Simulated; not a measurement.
Take a crystal in which Li has been replaced by K on all its sites, with the cell rescaled by a rough guess (in some cases also distorted within its space group) and nothing relaxed:

```xyz
10
Lattice="0.0000 4.4329 4.4329 4.4329 0.0000 4.4329 4.4329 4.4329 0.0000" Properties=species:S:1:pos:R:3 pbc="T T T"
Na    4.4329    4.4329    4.4329
K     6.6493    6.6493    6.6493
K     2.2164    2.2164    2.2164
Fe    0.0000    0.0000    0.0000
F     2.1390    4.4329    4.4329
F     4.4329    4.4329    2.1390
F     6.7268    4.4329    4.4329
F     4.4329    2.1390    4.4329
F     4.4329    6.7268    4.4329
F     4.4329    4.4329    6.7268
```

The calculation used DFT PBE, scalar-relativistic, plane waves, PAW.

Plane waves to 420 eV, a k mesh through Γ of 6×6×6 on the computed 10-atom cell and Gaussian smearing (0.02 eV); collinear spin from starting moments 0 0 0 4.4 0.13 0.13 0.13 0.13 0.13 0.13 μB.

(1) What pressure does the cell carry?

(2) Is it a metal on this mesh?

(3) What is its energy against the elements in their standard states?

(4) What moments result?

The cell holds one magnetic atom, so it can only be ferromagnetic; an antiferromagnetic order may lie lower.

## Answers

(1) The pressure is -7.5 GPa (positive in compression), so the cell would contract.

(2) No: the gap is 1.73 eV, the least direct gap 1.73 eV.

(3) -2.516 eV/atom at this unrelaxed geometry, with the elements in the same functional.

(4) Na1 0.00, K2 0.00, K3 0.00, Fe4 4.00, F5 0.12, F6 0.12, F7 0.12, F8 0.12, F9 0.12, F10 0.12 μB.

Run times: 5 timed runs behind this took 2.2 to 30 s of wall time each (median 4.4 s), on 1 to 2 threads (processor not recorded). For example: PBE single point, 30 s on 2 threads. Launch command of the longest: `dft run input.yaml --threads 2 --pin off --max-ram 2662MiB --backend cpu --events-out ev --progress --plain --runs-dir out`. The program was a development build.
